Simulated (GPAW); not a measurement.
# CdTe (F-43m) in GPAW: a series of runs

Aim: see how the results for CdTe move with the level of theory and the settings. Levels: PBE, LDA, WC, revPBE. Tasks: single point, relaxation of cell and atoms, relaxation of the atoms.

Program: GPAW 26.7.0. These are calculated values, not measurements. Logs are shortened: lines on timing, memory, paths and dates and some standing lists are left out, and cuts for length are marked. The log counts tension as positive stress, the text compression.

**The experiment to reproduce.**

From a printed reference work, data compilation, for a bulk crystal of CdTe at 0 K: band gap 1.607 eV.

The results are compared with them further down.

**1. The structure**

It takes space group F-43m (No. 216, cubic). Conventional cell: a = 6.410 Å, b = 6.410 Å, c = 6.410 Å, α = 90.00°, β = 90.00°, γ = 90.00°. Te (site symmetry -43m) has 4 Cd at 2.78 Å as nearest neighbours. Cd (site symmetry -43m) is surrounded by 4 Te at 2.78 Å.

**2. Single point, PBE**

run.py

```python
import spglib
from ase import Atoms
from ase.dft.bandgap import bandgap
from ase.io import read, write
from ase.units import GPa
from gpaw import GPAW, PW

atoms = read('CdTe.cif')
cell, positions, numbers = spglib.find_primitive(
    (atoms.cell[:], atoms.get_scaled_positions(), atoms.numbers), symprec=1e-4)
atoms = Atoms(numbers, cell=cell, scaled_positions=positions, pbc=True)

calc = GPAW(mode=PW(450),
            xc='PBE',
            kpts={'size': (6, 6, 6), 'gamma': True},
            occupations={'name': 'fermi-dirac', 'width': 0.01},
            nbands=18,
            convergence={'density': 1e-05, 'energy': 1e-05},
            maxiter=150,
            txt='gpaw.txt')
atoms.calc = calc
energy = atoms.get_potential_energy()
forces = atoms.get_forces()
stress = atoms.get_stress()
calc.write('gs.gpw')
write('result.traj', atoms)
print(f'Energy: {energy:.6f} eV')
print('Forces (eV/A):')
print(forces.round(4))
print('Stress (GPa):', (stress / GPa).round(3))
print('Fermi level:', round(calc.get_fermi_level(), 4), 'eV')
print(f'Gap: {bandgap(calc)[0]:.4f} eV, direct: {bandgap(calc, direct=True)[0]:.4f} eV')
```

CdTe.cif

```cif
data_CdTe
_cell_length_a 6.41000000
_cell_length_b 6.41000000
_cell_length_c 6.41000000
_cell_angle_alpha 90.00000000
_cell_angle_beta 90.00000000
_cell_angle_gamma 90.00000000
_space_group_name_H-M_alt 'F-43m'
_space_group_name_Hall 'F -4 2 3'
_space_group_IT_number 216
loop_
_space_group_symop_operation_xyz
'x,y,z'
'y,-x,-z'
'-x,-y,z'
'-y,x,-z'
'x,-y,-z'
'y,x,z'
'-x,y,-z'
'-y,-x,z'
'z,x,y'
'-z,y,-x'
'z,-x,-y'
'-z,-y,x'
'-z,x,-y'
'z,y,x'
'-z,-x,y'
'z,-y,-x'
'y,z,x'
'-x,-z,y'
'-y,z,-x'
'x,-z,-y'
'-y,-z,x'
'x,z,y'
'y,-z,-x'
'-x,z,-y'
'x,y+1/2,z+1/2'
'y,-x+1/2,-z+1/2'
'-x,-y+1/2,z+1/2'
'-y,x+1/2,-z+1/2'
'x,-y+1/2,-z+1/2'
'y,x+1/2,z+1/2'
'-x,y+1/2,-z+1/2'
'-y,-x+1/2,z+1/2'
'z,x+1/2,y+1/2'
'-z,y+1/2,-x+1/2'
'z,-x+1/2,-y+1/2'
'-z,-y+1/2,x+1/2'
'-z,x+1/2,-y+1/2'
'z,y+1/2,x+1/2'
'-z,-x+1/2,y+1/2'
'z,-y+1/2,-x+1/2'
'y,z+1/2,x+1/2'
'-x,-z+1/2,y+1/2'
'-y,z+1/2,-x+1/2'
'x,-z+1/2,-y+1/2'
'-y,-z+1/2,x+1/2'
'x,z+1/2,y+1/2'
'y,-z+1/2,-x+1/2'
'-x,z+1/2,-y+1/2'
'x+1/2,y,z+1/2'
'y+1/2,-x,-z+1/2'
'-x+1/2,-y,z+1/2'
'-y+1/2,x,-z+1/2'
'x+1/2,-y,-z+1/2'
'y+1/2,x,z+1/2'
'-x+1/2,y,-z+1/2'
'-y+1/2,-x,z+1/2'
'z+1/2,x,y+1/2'
'-z+1/2,y,-x+1/2'
'z+1/2,-x,-y+1/2'
'-z+1/2,-y,x+1/2'
'-z+1/2,x,-y+1/2'
'z+1/2,y,x+1/2'
'-z+1/2,-x,y+1/2'
'z+1/2,-y,-x+1/2'
'y+1/2,z,x+1/2'
'-x+1/2,-z,y+1/2'
'-y+1/2,z,-x+1/2'
'x+1/2,-z,-y+1/2'
'-y+1/2,-z,x+1/2'
'x+1/2,z,y+1/2'
'y+1/2,-z,-x+1/2'
'-x+1/2,z,-y+1/2'
'x+1/2,y+1/2,z'
'y+1/2,-x+1/2,-z'
'-x+1/2,-y+1/2,z'
'-y+1/2,x+1/2,-z'
'x+1/2,-y+1/2,-z'
'y+1/2,x+1/2,z'
'-x+1/2,y+1/2,-z'
'-y+1/2,-x+1/2,z'
'z+1/2,x+1/2,y'
'-z+1/2,y+1/2,-x'
'z+1/2,-x+1/2,-y'
'-z+1/2,-y+1/2,x'
'-z+1/2,x+1/2,-y'
'z+1/2,y+1/2,x'
'-z+1/2,-x+1/2,y'
'z+1/2,-y+1/2,-x'
'y+1/2,z+1/2,x'
'-x+1/2,-z+1/2,y'
'-y+1/2,z+1/2,-x'
'x+1/2,-z+1/2,-y'
'-y+1/2,-z+1/2,x'
'x+1/2,z+1/2,y'
'y+1/2,-z+1/2,-x'
'-x+1/2,z+1/2,-y'
loop_
_atom_site_label
_atom_site_type_symbol
_atom_site_symmetry_multiplicity
_atom_site_Wyckoff_symbol
_atom_site_fract_x
_atom_site_fract_y
_atom_site_fract_z
_atom_site_occupancy
Te1 Te 4 c 0.2500000000 0.2500000000 0.2500000000 1
Cd1 Cd 4 a 0.0000000000 0.0000000000 0.0000000000 1
```

Potentials or basis: GPAW PAW data sets (gpaw-data 1.2.1), pw.

Run with:

```sh
OMP_NUM_THREADS=1 python run.py
```

gpaw.txt:

```text
__  _  _
 | _ |_)|_||  |
 |__||  | ||/\| - 26.7.0

Input parameters:
  mode=PW(ecut=450.00000000000006),
  convergence={'density': 1e-05, 'energy': 1e-05},
  kpts=MonkhorstPack(size=(6, 6, 6), gamma=True),
  maxiter=150,
  nbands=18,
  occupations=Occupations(name='fermi-dirac', width=0.01),
  xc=XC(name='PBE')

Diagonalizing LCAO Hamiltonian
Converting LCAO to pw mode

            Te

       Cd

Atoms  # Å, Bohr magnetons
|   | symbol |        x |        y |        z |    initial magnetic moments |
|---|--------|----------|----------|----------|-----------------------------|
| 0 |     Te | 1.602500 | 1.602500 | 1.602500 | ( 0.0000,  0.0000,  0.0000) |
| 1 |     Cd | 0.000000 | 0.000000 | 0.000000 | ( 0.0000,  0.0000,  0.0000) |

Unit cell  # Å
| periodic |        x |        y |        z |  lengths |    angles |
|----------|----------|----------|----------|----------|-----------|
|      yes | 0.000000 | 3.205000 | 3.205000 | 4.532554 | 60.000000 |
|      yes | 3.205000 | 0.000000 | 3.205000 | 4.532554 | 60.000000 |
|      yes | 3.205000 | 3.205000 | 0.000000 | 4.532554 | 60.000000 |

Number of symmetries: 24
Symmetry operations  # r_c * U_cc + t_c -> r_c
|    | kind |            matrix            |
|----|------|------------------------------|
|  0 |  E   |  1, 0, 0,  0, 1, 0,  0, 0, 1 |
|  1 |  σ   |  1, 0, 0,  0, 0, 1,  0, 1, 0 |
|  2 |  σ   |  1, 0,-1,  0, 1,-1,  0, 0,-1 |
|  3 |  C3  |  1, 0,-1,  0, 0,-1,  0, 1,-1 |
|  4 |  C3  |  1,-1, 0,  0,-1, 1,  0,-1, 0 |
|  5 |  σ   |  1,-1, 0,  0,-1, 0,  0,-1, 1 |
|  6 |  σ   |  0, 1, 0,  1, 0, 0,  0, 0, 1 |
|  7 |  C3  |  0, 1, 0,  0, 0, 1,  1, 0, 0 |
|  8 |  C2  |  0, 1,-1,  1, 0,-1,  0, 0,-1 |
|  9 |  S4  |  0, 1,-1,  0, 0,-1,  1, 0,-1 |
| 10 |  C3  |  0, 0, 1,  1, 0, 0,  0, 1, 0 |
| 11 |  σ   |  0, 0, 1,  0, 1, 0,  1, 0, 0 |
| 12 |  S4  |  0, 0,-1,  1, 0,-1,  0, 1,-1 |
| 13 |  C3  |  0, 0,-1,  0, 1,-1,  1, 0,-1 |
| 14 |  S4  |  0,-1, 1,  1,-1, 0,  0,-1, 0 |
| 15 |  C2  |  0,-1, 1,  0,-1, 0,  1,-1, 0 |
| 16 |  C3  |  0,-1, 0,  1,-1, 0,  0,-1, 1 |
| 17 |  S4  |  0,-1, 0,  0,-1, 1,  1,-1, 0 |
| 18 |  S4  | -1, 1, 0, -1, 0, 1, -1, 0, 0 |
| 19 |  C3  | -1, 1, 0, -1, 0, 0, -1, 0, 1 |
| 20 |  C3  | -1, 0, 1, -1, 1, 0, -1, 0, 0 |
| 21 |  S4  | -1, 0, 1, -1, 0, 0, -1, 1, 0 |
| 22 |  σ   | -1, 0, 0, -1, 1, 0, -1, 0, 1 |
| 23 |  C2  | -1, 0, 0, -1, 0, 1, -1, 1, 0 |

BZ-sampling:
  Number of BZ points: 216
  Number of IBZ points: 16

  Monkhorst-Pack size: [6, 6, 6]
  Monkhorst-Pack shift: [0.08333333333333333, 0.08333333333333333, 0.08333333333333333]

K-points  # in reciprocal-cell coordinates
|     |                                coordinates |     weight |
|-----|--------------------------------------------|------------|
|   0 | (  0.00000000,   0.00000000,   0.00000000) | 0.00462963 |
|   1 | (  0.16666667,   0.16666667,   0.00000000) | 0.02777778 |
|   2 | (  0.16666667,   0.16666667,   0.16666667) | 0.03703704 |
|   3 | (  0.33333333,   0.16666667,   0.16666667) | 0.05555556 |
|   4 | (  0.33333333,   0.33333333,  -0.33333333) | 0.05555556 |
|   5 | (  0.33333333,   0.33333333,   0.00000000) | 0.02777778 |
|   6 | (  0.33333333,   0.33333333,   0.16666667) | 0.11111111 |
|   7 | (  0.33333333,   0.33333333,   0.33333333) | 0.03703704 |
|   8 | (  0.50000000,   0.33333333,  -0.33333333) | 0.11111111 |
|   9 | (  0.50000000,   0.33333333,  -0.16666667) | 0.05555556 |
| ... |                                            |            |
|  15 | (  0.50000000,   0.50000000,   0.50000000) | 0.01851852 |

Plane wave coefficients: 1458
Cutoff: 450.00000000000006 eV

Spin-components: 1 (collinear spins)
Bands:           18
Projectors:      11
Spin-degeneracy: 2
Datatype:        complex128

Density:
  Valence electrons: 18.0
  Components: 1
  Grid points: [24 24 24]
  Charge: 0.0  # |e|

Potential:
  Grid points: [24 24 24]

species:
  Te:
    name:    Tellurium
    Z:       52.0
    valence: 6
    core:    46
    charge:  0.0  # [|e|]
    compensation charges:
      type: gauss
      rc: 0.36  # [Å]
      lmax: 2
    cutoffs:
      filter: 2.09  # [Å]
      core: 3.17  # [Å]
    projectors
    | kind |    occ | energy [eV] | rcut [Å] |
    |------|--------|-------------|----------|
    |   5s |  2.000 |     -15.089 |    1.180 |
    |   5p |  4.000 |      -5.955 |    1.196 |
    |    s |        |      12.123 |    1.180 |
    |    p |        |      21.256 |    1.196 |
    |    d |        |       0.000 |    1.238 |

    Using partial waves for Te as LCAO basis

  Cd:
    name:    Cadmium
    Z:       48.0
    valence: 12
    core:    36
    charge:  0.0  # [|e|]
    compensation charges:
      type: gauss
      rc: 0.38  # [Å]
      lmax: 2
    cutoffs:
      filter: 2.12  # [Å]
      core: 2.62  # [Å]
    projectors
    | kind |    occ | energy [eV] | rcut [Å] |
    |------|--------|-------------|----------|
    |   5s |  2.000 |      -5.655 |    1.191 |
    |   5p |  0.000 |      -1.186 |    1.228 |
    |   4d | 10.000 |     -11.739 |    1.164 |
    |    s |        |      21.556 |    1.191 |
    |    p |        |      26.026 |    1.228 |
    |    d |        |      15.473 |    1.164 |

    Using partial waves for Cd as LCAO basis

Reference energy: -336963.801770  # eV

eigensolver:
  PPCG
  Converge bands: occupied
  niter=2

density mixing:
  MSR1-Mixer
  Pratt-step length: 0.05
  Maximum mixing coefficient: 0.75
  Old densities: 10
  SVD Regularization: 0.005
  Good broyden scale: 1.0
  Trust region scale: 1.0
  Backstep threshold: 4.0
  History deletion threshold: 6.0
  Fourier metric: weight=20.0, sigma=0.015

occupation numbers:
  Fermi-Dirac:
    width: 0.0100  # eV

poisson solver:
  ecut: 3600.0000000000005  # eV

xc functional:
  name: PBE with 2 nearest neighbor stencil

convergence criteria:
- Maximum integral of absolute [dens]ity change: 1e-05 electrons / valence electron
- Maximum [total energy] change in last 3 cyles: 1e-05 eV / valence electron
- Maximum integral of absolute [eigenst]ate change: 4e-08 eV^2 / valence electron
maximum number of iterations: 150

SCF iterations
|iter     | |      energy | eigst |  dens |
|---------|-|-------------|-------|-------|
|iter:   1| |   -5.186476 | -0.44 |       |
|iter:   2| |   -5.142219 | -2.39 | -1.25 |
|iter:   3| |   -4.971425 | -1.78 | -1.30 |
|iter:   4| |   -4.970336 | -3.36 | -1.79 |
|iter:   5| |   -4.969966 | -3.85 | -2.24 |
|iter:   6| |   -4.970003 | -5.50 | -2.95 |
|iter:   7| |   -4.970007c| -6.70 | -3.56 |
|iter:   8| |   -4.970007c| -7.90c| -4.47 |
|iter:   9| |   -4.970007c| -8.39c| -5.33c|

Converged in 9 steps
Energy contributions relative to reference atoms: (reference = -336963.801770)

Energy contributions:
  Kinetic:          22.403688
  Coulomb:         -20.250284
  Zero:              0.294934
  External:          0.000000
  Xc:               -7.418345
  Entropy:          -0.000000
  Spinorbit:         0.000000
  ----------------------------
  Free energy:      -4.970007
  Extrapolated:     -4.970007

dipole moment: (-25.778828, -25.778828, -25.778828)  # |e|*Ang

Fermi level: 4.434
Eigenvalues  # (at kpt = [0.000, 0.000, 0.000])
| band index |      eig [eV] | occ [0-2] |
|------------|---------------|-----------|
|          0 |        -7.266 |     2.000 |
|          1 |        -4.270 |     2.000 |
|          2 |        -4.270 |     2.000 |
|          3 |        -4.270 |     2.000 |
|          4 |        -3.982 |     2.000 |
|          5 |        -3.982 |     2.000 |
[... 10 lines left out ...]
|         16 |        14.189 |     0.000 |
|         17 |        14.189 |     0.000 |

Gap: 0.868 eV
Transition (v -> c):
  (s=0, k=0, n=8, [0.00, 0.00, 0.00]) -> (s=0, k=0, n=9, [0.00, 0.00, 0.00])
No difference between direct/indirect transitions

Forces  # eV/Ang
|        x |        y |        z |
|----------|----------|----------|
| -0.00000 |  0.00000 |  0.00000 |  # Te   0
| -0.00000 | -0.00000 | -0.00000 |  # Cd   1

Stress tensor  # eV/Ang^3
|         x |         y |         z |
|-----------|-----------|-----------|
| -0.019868 | -0.000000 | -0.000000 |
| -0.000000 | -0.019868 | -0.000000 |
| -0.000000 | -0.000000 | -0.019868 |

# Writing to gs.gpw (mode='')
```

Wall time 10 s (1 thread of Arm Neoverse V1, shared host); peak memory 0.15 GiB.

What came out:

```yaml
Free_energy: -4.9700 eV
Pressure: 3.2 GPa
Band_gap_on_the_k_mesh: 0.87 eV, direct
```

Levels at points of the mesh, in eV from the valence-band top:
```tsv
k point	band 6	band 7	band 8	band 9	band 10	band 11	band 12	band 13
(0.00, 0.00, 0.00)	-8.07	0.00	0.00	0.00	0.87	4.57	4.57	4.57
(0.50, 0.50, 0.00)	-7.54	-4.47	-1.99	-1.99	2.54	2.67	9.00	9.30
(0.50, 0.50, 0.50)	-7.69	-4.62	-0.83	-0.83	1.85	5.18	5.18	7.09
```

Caveat: the cutoff is short for stress and forces, so pressures can be off by a GPa or more; spin-orbit coupling is left out, which moves the levels of the heavy elements.

**3. Single point, LDA**

run.py

```python
from ase.dft.bandgap import bandgap
from ase.io import write
from ase.spacegroup import crystal
from ase.units import GPa
from gpaw import GPAW, PW

# Te 4c
# Cd 4a
atoms = crystal(['Te', 'Cd'],
                basis=[[0.25, 0.25, 0.25],
                       [0.0, 0.0, 0.0]],
                spacegroup=216, setting=1,  # F-43m
                cellpar=[6.41, 6.41, 6.41, 90.0, 90.0, 90.0],
                primitive_cell=True)

calc = GPAW(mode=PW(400),
            xc='LDA',
            kpts={'size': (6, 6, 6), 'gamma': True},
            occupations={'name': 'fermi-dirac', 'width': 0.05},
            nbands=18,
            convergence={'density': 1e-05, 'energy': 1e-05},
            maxiter=80,
            txt='gpaw.txt')
atoms.calc = calc
energy = atoms.get_potential_energy()
forces = atoms.get_forces()
stress = atoms.get_stress()
calc.write('gs.gpw')
write('result.traj', atoms)
print(f'Energy: {energy:.6f} eV')
print('Forces (eV/A):')
print(forces.round(4))
print('Stress (GPa):', (stress / GPa).round(3))
print('Fermi level:', round(calc.get_fermi_level(), 4), 'eV')
print(f'Gap: {bandgap(calc)[0]:.4f} eV, direct: {bandgap(calc, direct=True)[0]:.4f} eV')
```

Potentials or basis: the program's PAW data sets (release 1.2.1) made for this functional, pw.

Run with:

```sh
OMP_NUM_THREADS=1 python run.py
```

gpaw.txt:

```text
__  _  _
 | _ |_)|_||  |
 |__||  | ||/\| - 26.7.0

Input parameters:
  mode=PW(ecut=400.0),
  convergence={'density': 1e-05, 'energy': 1e-05},
  kpts=MonkhorstPack(size=(6, 6, 6), gamma=True),
  maxiter=80,
  nbands=18,
  occupations=Occupations(name='fermi-dirac', width=0.05),
  xc=XC(name='LDA')

Diagonalizing LCAO Hamiltonian
Converting LCAO to pw mode

            Te

       Cd

Atoms  # Å, Bohr magnetons
|   | symbol |        x |        y |        z |    initial magnetic moments |
|---|--------|----------|----------|----------|-----------------------------|
| 0 |     Te | 1.602500 | 1.602500 | 1.602500 | ( 0.0000,  0.0000,  0.0000) |
| 1 |     Cd | 0.000000 | 0.000000 | 0.000000 | ( 0.0000,  0.0000,  0.0000) |

Unit cell  # Å
| periodic |        x |        y |        z |  lengths |    angles |
|----------|----------|----------|----------|----------|-----------|
|      yes | 0.000000 | 3.205000 | 3.205000 | 4.532554 | 60.000000 |
|      yes | 3.205000 | 0.000000 | 3.205000 | 4.532554 | 60.000000 |
|      yes | 3.205000 | 3.205000 | 0.000000 | 4.532554 | 60.000000 |

[... 170 lines left out ...]

Energy contributions:
  Kinetic:          18.103628
  Coulomb:         -16.490523
  Zero:              0.313623
  External:          0.000000
  Xc:               -8.141975
  Entropy:          -0.000027
  Spinorbit:         0.000000
  ----------------------------
  Free energy:      -6.215274
  Extrapolated:     -6.215260

dipole moment: (-25.967509, -25.967509, -25.967509)  # |e|*Ang

Fermi level: 4.110
Eigenvalues  # (at kpt = [0.000, 0.000, 0.000])
| band index |      eig [eV] | occ [0-2] |
|------------|---------------|-----------|
|          0 |        -7.681 |     2.000 |
|          1 |        -4.570 |     2.000 |
|          2 |        -4.570 |     2.000 |
|          3 |        -4.570 |     2.000 |
|          4 |        -4.278 |     2.000 |
|          5 |        -4.278 |     2.000 |
[... 10 lines left out ...]
|         16 |        13.732 |     0.000 |
|         17 |        13.732 |     0.000 |

Gap: 0.605 eV
Transition (v -> c):
  (s=0, k=0, n=8, [0.00, 0.00, 0.00]) -> (s=0, k=0, n=9, [0.00, 0.00, 0.00])
No difference between direct/indirect transitions

Forces  # eV/Ang
|        x |        y |       z |
|----------|----------|---------|
|  0.00000 |  0.00000 | 0.00000 |  # Te   0
| -0.00000 | -0.00000 | 0.00000 |  # Cd   1

Stress tensor  # eV/Ang^3
|         x |         y |        z |
|-----------|-----------|----------|
|  0.012245 | -0.000000 | 0.000000 |
| -0.000000 |  0.012245 | 0.000000 |
|  0.000000 |  0.000000 | 0.012245 |

# Writing to gs.gpw (mode='')
```

It took 8.2 s on 1 thread of Arm Neoverse V1, shared host; peak memory 0.14 GiB.

These settings aren't checked as converged: the numbers below hold their error.

Results:

* Free energy: -6.2153 eV
* Pressure: -2.0 GPa
* Band gap on the k mesh: 0.61 eV, direct

Caveat: the cutoff is short for stress and forces, so pressures can be off by a GPa or more; spin-orbit coupling is left out, which moves the levels of the heavy elements.

**4. Single point, LDA (volume scaled by 1.04)**

run.py, as its differences from that of step 3:

```diff
@@ -1,4 +1,4 @@
+from ase import Atoms
 from ase.dft.bandgap import bandgap
 from ase.io import write
-from ase.spacegroup import crystal
 from ase.units import GPa
@@ -6,12 +6,11 @@
 
-# Te 4c
-# Cd 4a
-atoms = crystal(['Te', 'Cd'],
-                basis=[[0.25, 0.25, 0.25],
-                       [0.0, 0.0, 0.0]],
-                spacegroup=216, setting=1,  # F-43m
-                cellpar=[6.41, 6.41, 6.41, 90.0, 90.0, 90.0],
-                primitive_cell=True)
+atoms = Atoms(['Te', 'Cd'],
+              cell=[[0.0, 3.2471758892, 3.2471758892],
+                    [3.2471758892, 0.0, 3.2471758892],
+                    [3.2471758892, 3.2471758892, 0.0]],
+              scaled_positions=[[0.75, 0.75, 0.75],
+                                [0.0, 0.0, 0.0]],
+              pbc=True)
 
-calc = GPAW(mode=PW(400),
+calc = GPAW(mode=PW(500),
             xc='LDA',
```

Run with:

```sh
OMP_NUM_THREADS=1 python run.py
```

It took 9.3 s on 1 thread of Arm Neoverse V1, shared host; peak memory 0.15 GiB.

The run converged. Its results:

```
Free energy            : -6.3068 eV
Pressure               : -2.3 GPa
Band gap on the k mesh : 0.49 eV, direct
```

Levels at points of the mesh, in eV from the valence-band top:
```tsv
k point	band 5	band 6	band 7	band 8	band 9	band 10	band 11	band 12	band 13	band 14
(0.00, 0.00, 0.00)	-7.94	-7.94	0.00	0.00	0.00	0.49	4.52	4.52	4.52	7.20
(0.50, 0.50, 0.00)	-7.91	-7.48	-4.36	-1.88	-1.88	2.47	2.56	8.58	8.96	8.96
(0.50, 0.50, 0.50)	-7.93	-7.61	-4.47	-0.78	-0.78	1.63	5.13	5.13	6.85	8.40
```

Caveat: the cutoff is short for stress and forces, so pressures can be off by a GPa or more; spin-orbit coupling is left out, which moves the levels of the heavy elements.

[end of part 1 of 2]
